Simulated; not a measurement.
# Straining CaZn2Sb2

These are results of DFT PBEsol, scalar-relativistic, plane waves, PAW, not measurements. Settings: 420 eV cutoff, 12×12×6 k-mesh, Gaussian smearing of 0.10 eV, no spin polarisation.

Starting point, cell and atoms relaxed:

```yaml
crystal:
  lattice:
    - [4.41096, 0.00000, 0.00000]
    - [-2.20548, 3.82000, 0.00000]
    - [0.00000, 0.00000, 7.34302]
  atoms:
    - { symbol: Ca, position: [0.00000, 0.00000, 0.00000] }
    - { symbol: Zn, position: [0.33333, 0.66667, 0.63240] }
    - { symbol: Zn, position: [0.66667, 0.33333, 0.36760] }
    - { symbol: Sb, position: [0.33333, 0.66667, 0.25656] }
    - { symbol: Sb, position: [0.66667, 0.33333, 0.74344] }
```

Deformation: c alone is stretched, the rest of the cell is held and the atoms relax, all within the symmetry that the strain leaves. Energies are extrapolated to zero smearing. Stress is positive in compression, on the Cartesian axes of the cell above.

```csv
strain (%),ΔE (meV/atom),a (Å),b (Å),c (Å),σxx (GPa),σyy (GPa),σzz (GPa)
-3.0,5.5,4.411,4.411,7.123,0.97,0.97,2.46
-2.0,2.4,4.411,4.411,7.196,0.63,0.63,1.60
-1.0,0.6,4.411,4.411,7.270,0.29,0.29,0.78
+0.0,0.0,4.411,4.411,7.343,0.00,0.00,-0.02
+1.0,?,4.411,4.411,7.416,?,?,?
+2.0,2.4,4.411,4.411,7.490,-0.52,-0.52,-1.50
+3.0,?,4.411,4.411,7.563,?,?,?
```

Task: Fill in the row at +1.0 %.

Result: ΔE 0.6 meV/atom; σxx -0.27 GPa; σyy -0.27 GPa; σzz -0.77 GPa.

Task: Fill in the row at +3.0 %.

Result: ΔE 5.2 meV/atom; σxx -0.75 GPa; σyy -0.75 GPa; σzz -2.21 GPa.

Wall times with 5 atoms in the input, where recorded: PBEsol single point, 30 s; PBEsol relaxation (6 runs), 1.8 to 2.7 min each. They ran on one thread of Arm Neoverse V1. Launch command: `dft run input.yaml --threads 1 --pin off --max-ram 2560MiB --backend cpu --events-out ev --progress --plain --runs-dir out`. The times give a sense of scale, and aren't a controlled comparison. The hosts were shared with other jobs. The program was a development build.
